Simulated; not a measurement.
Calculated O-17 NMR of the central transition for SiO₂

Cell: a computed structure from the Materials Project (it need not be an observed phase), atoms as given.

```cif
data_SiO2
_symmetry_space_group_name_H-M 'P2_12_12_1'
_symmetry_Int_Tables_number 19
_cell_length_a 6.8759
_cell_length_b 7.0117
_cell_length_c 7.0126
_cell_angle_alpha 90.000
_cell_angle_beta 90.000
_cell_angle_gamma 90.000
loop_
_atom_site_label
_atom_site_type_symbol
_atom_site_symmetry_multiplicity
_atom_site_Wyckoff_symbol
_atom_site_fract_x
_atom_site_fract_y
_atom_site_fract_z
Si1 Si 4 a 0.7507 0.7436 0.6951
Si2 Si 4 a 0.0077 0.5551 0.9956
O9 O 4 a 0.0587 0.1800 0.6863
O11 O 4 a 0.5754 0.8037 0.8357
O12 O 4 a 0.6897 0.0791 0.0605
O15 O 4 a 0.1769 0.9303 0.4362
```

One atom of each set is listed.

Computed with an electronic-structure code: DFT, r2SCAN, plane waves and PAW, scalar-relativistic, 500 eV cutoff, Γ-centred 4×4×4 k-points, Fermi–Dirac smearing 0.02 eV.

O-17 has I = 5/2 and Q = -25.58 mb (Pyykkö 2018); at 23.5 T its Larmor frequency is ν₀ = 135.7 MHz. Only the quadrupole interaction is simulated: positions count from each site's isotropic chemical shift, and J coupling is left out, as are shift anisotropy and dipolar coupling, which fast spinning averages.

Q: What does the O-17 spectrum (fast magic-angle spinning) show for each site?

A: 

```tsv
site	first shell	C_Q (MHz)	η	P_Q (MHz)	δ_QIS (ppm)	breadth (kHz)
O9	2 Si at 1.61 Å, angle 142°	-5.56	0.19	5.59	-10.2	3.12
O11	2 Si at 1.61 Å, angle 146°	-5.66	0.15	5.69	-10.5	3.19
O12	2 Si at 1.61 Å, angle 142°	-5.56	0.18	5.59	-10.2	3.10
O15	2 Si at 1.61 Å, angle 146°	-5.68	0.16	5.70	-10.6	3.22
```

δ_QIS = −(ν_Q²/30ν₀²)[I(I+1) − 3/4](1 + η²/3) × 10⁶ ppm with ν_Q = 3|C_Q|/[2I(2I−1)]; it falls as 1/B₀² in ppm, and the breadth as 1/B₀ in kHz.

At O9, O11, O12 and O15 V_zz runs parallel to the line that joins its two neighbours (within 1°) in each case.

Cost: the run behind this (24 atoms in its input) took 4.4 min (wall time) on one thread of Arm Neoverse V1. The command was `dft run input.yaml --threads 1 --pin off --max-ram 2560MiB --backend cpu --events-out ev --progress --plain --runs-dir out`. The host was shared, so the time is rough. The program was a development build.
